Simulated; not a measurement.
# SrMg2As2: an axial (c/a) deformation path

The task here is to estimate one member of a computed series from the others.

Computed with an electronic-structure code (DFT LDA, scalar-relativistic, plane waves, PAW, unless a step's input says otherwise).

### The system as given

It takes space group P-3m1 (No. 164, trigonal). Conventional cell: a = 4.417 Å, b = 4.417 Å, c = 7.415 Å, α = 90.00°, β = 90.00°, γ = 120.00°. Sr (site symmetry -3m) has 6 As at 3.21 Å as nearest neighbours. Mg (site symmetry 3m) is surrounded by 4 As at 2.67 to 2.72 Å. Around As (site symmetry 3m) lie 4 Mg at 2.67 to 2.72 Å and 3 Sr at 3.21 Å.

Coordinates:

```cif
data_structure
_symmetry_space_group_name_H-M 'P-3m1'
_symmetry_Int_Tables_number 164
_cell_length_a 4.4166
_cell_length_b 4.4166
_cell_length_c 7.4151
_cell_angle_alpha 90.000
_cell_angle_beta 90.000
_cell_angle_gamma 120.000
_cell_volume 125.27
loop_
_atom_site_label
_atom_site_type_symbol
_atom_site_symmetry_multiplicity
_atom_site_Wyckoff_symbol
_atom_site_fract_x
_atom_site_fract_y
_atom_site_fract_z
_atom_site_occupancy
Sr1 Sr 1 a 0.00000 0.00000 0.00000 1
Mg1 Mg 2 d 0.66667 0.33333 0.37094 1
As1 As 2 d 0.33333 0.66667 0.26263 1
```

The structure comes from the Materials Project (structure only).

Set-up of the first run:

The input, input.yaml:

```yaml
crystal:
  lattice:
    - [4.4166444179, 0.0, 0.0]
    - [-2.2083222089, 3.8249262654, 0.0]
    - [0.0, 0.0, 7.41514765]
  atoms:
    - { symbol: Sr, position: [0.0, 0.0, 0.0] }
    - { symbol: Mg, position: [0.66666667, 0.33333333, 0.37093538] }
    - { symbol: Mg, position: [0.33333333, 0.66666667, 0.62906462] }
    - { symbol: As, position: [0.33333333, 0.66666667, 0.26262806] }
    - { symbol: As, position: [0.66666667, 0.33333333, 0.73737194] }
basis:
  ecutwfc: 420
kpoints:
  mp_grid: { grid: [6, 6, 4] }
hamiltonian:
  xc: lda
scf:
  occupations: { method: gaussian, width: 0.1 }
output:
  forces: true
  stress: true
  eigenvalues: true
```

Steps of the session up to this table: Quick check of gap, pressure and forces; Zero of the scan; ρ = 0.850; At ρ = 1.200; ρ = 0.920; At ρ = 1.100; Point ρ = 0.960; Point ρ = 1.050; ρ = 0.800.

One of the session's tables, all rows but one given; the rest of the session is left out.

The scan, with free energies counted from the undisturbed cell:

```
    ρ  ΔE (meV/atom)  pressure (GPa)  gap on the mesh (eV)
0.800          206.3            -0.4                  0.67
0.850          106.5            -1.5                  0.77
0.920              ?               ?                     ?
0.960            6.1            -2.6                  1.13
1.000            0.0            -2.6                  1.30
1.050            9.8            -2.5                  1.20
1.100           36.3            -2.2                  0.91
1.200          130.2            -1.3                  0.14
```

**Question.** Estimate the row for ρ = 0.920.

Worked estimate for «ΔE (meV/atom)». A straight line through the neighbours (0.850, 106.5) and (0.960, 6.1) gives 106.5 + (6.1 − 106.5) × (0.920 − 0.850) / (0.960 − 0.850) = 42.6; a parabola fitted to 4 rows on both sides gives 24.8.

As computed: ΔE (meV/atom): 26.9; pressure (GPa): -2.4; gap on the mesh (eV): 0.98. In «ΔE (meV/atom)» the line misses by +15.7 and the parabola by -2.1.

Timing: 9 of the runs behind this (LDA single point; inputs of 5 atoms) took 11 to 20 s of wall time each (median 19 s), on one thread (processor not recorded). The program was a development build.
